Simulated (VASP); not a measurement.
**Sn2Ir under changes of volume**

One of the cells (21.309 Å³/atom); the others are scaled copies at fixed shape and fractional positions:

```
Ir Sn
1.0
     0.00000    3.17362    3.17362
     3.17362    0.00000    3.17362
     3.17362    3.17362    0.00000
Ir Sn
1 2
Direct
  0.00000 0.00000 0.00000
  0.75000 0.75000 0.75000
  0.25000 0.25000 0.25000
```

* Program: VASP 6.6.1
* Functional: PBEsol
* Potentials or basis: VASP PAW PBE potentials, release 64 (Ir, Sn_d)
* Cutoff: 520 eV
* k mesh: 6 × 6 × 6
* Occupations: fermi-dirac, width 0.05 eV
* Spin: no spin polarisation

```tsv
volume (Å³/atom)	energy over the lowest point (meV/atom)	pressure (GPa)
20.457	14.12	5.8
20.883	?	?
21.309	0.00	-0.1
21.736	3.38	-2.4
22.162	12.50	-4.5
```

What does the run at 20.883 Å³/atom give?

Energy over the lowest point 3.23 meV/atom; pressure 2.7 GPa.

Worked out: A Birch-Murnaghan fit of order 2 (a polynomial in V^(-2/3)) to the other rows has its minimum at 21.31 Å³/atom with B0 = V·E''(V) = 124 GPa. It gives 3.43 meV/atom at 20.883 Å³/atom, against the run's 3.23, and -dE/dV = 2.6 GPa, against 2.7.

Energies are extrapolated to zero smearing.

Caveats: the PAW data sets were made with another functional, which shifts forces and pressure a little.

Run times: 5 timed runs behind this (PBEsol equation of state; inputs of 3 atoms) took 22 to 24 s of wall time each (median 24 s), on one MPI rank of Intel Xeon Platinum 8259CL (Skylake/Cascade Lake). Launch command: `mpirun -np 1 vasp_std > vasp.out`. The hosts were shared with other jobs, which can slow a run.
